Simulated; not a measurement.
Crystal: FeSi2 (Linzhiite).

```
Fe Si
1.0
     2.68400    0.00000    0.00000
     0.00000    2.68400    0.00000
     0.00000    0.00000    5.12800
Fe Si
1 2
Direct
  0.00000 0.00000 0.00000
  0.50000 0.50000 0.73000
  0.50000 0.50000 0.27000
```

Base run:

| Property | Result |
| --- | --- |
| Program | unnamed code |
| Functional | PBEsol |
| Potentials or basis | built-in PAW |
| Cutoff | 420 eV (not typed: the program's choice for these potentials) |
| k mesh | 8 × 8 × 5 |
| Occupations | fermi-dirac, width 0.05 eV |
| Spin | collinear spin, ferromagnetic start |
| Starting moments | [3.8, 0.0, 0.0] μB |
| Fixed moment | 3.8 μB |

Its results: pressure 33.1 GPa; site moments Fe +2.65; Si +0.24 μB; largest force 2.367 eV/Å.

The run is repeated on the same cell with these changes: fixed moment from 3.8 μB to 1.5 μB; moments at the start from [3.8, 0.0, 0.0] to [1.5, 0.0, 0.0]. What comes out?

Pressure 5.3 GPa; site moments Fe +1.32; Si +0.02 μB; largest force 0.393 eV/Å.

Caveats: the total moment is fixed, so each spin has its own Fermi level; the PAW data sets come from PBE, with cores solved anew for the run's functional, which leaves a small shift of forces and pressure; the thresholds are loose for stress; the pressure on the cell as given is tens of GPa (some runs); forces of over 1 eV/Å show positions far from the minimum, so gaps and moduli don't describe the material at rest (some runs).

Cost: of two timed runs behind this (PBEsol single point; inputs of 3 atoms), the shorter took 3.8 s of wall time and the longer 4.3 s, on 2 threads of AMD EPYC 7R43 (Zen 3). Launch command: `dft run input.yaml --threads 2 --pin off --max-ram 5632MiB --backend cpu --events-out ev --progress --plain --runs-dir out`. The hosts were shared, so the times are rough. The program was a development build.
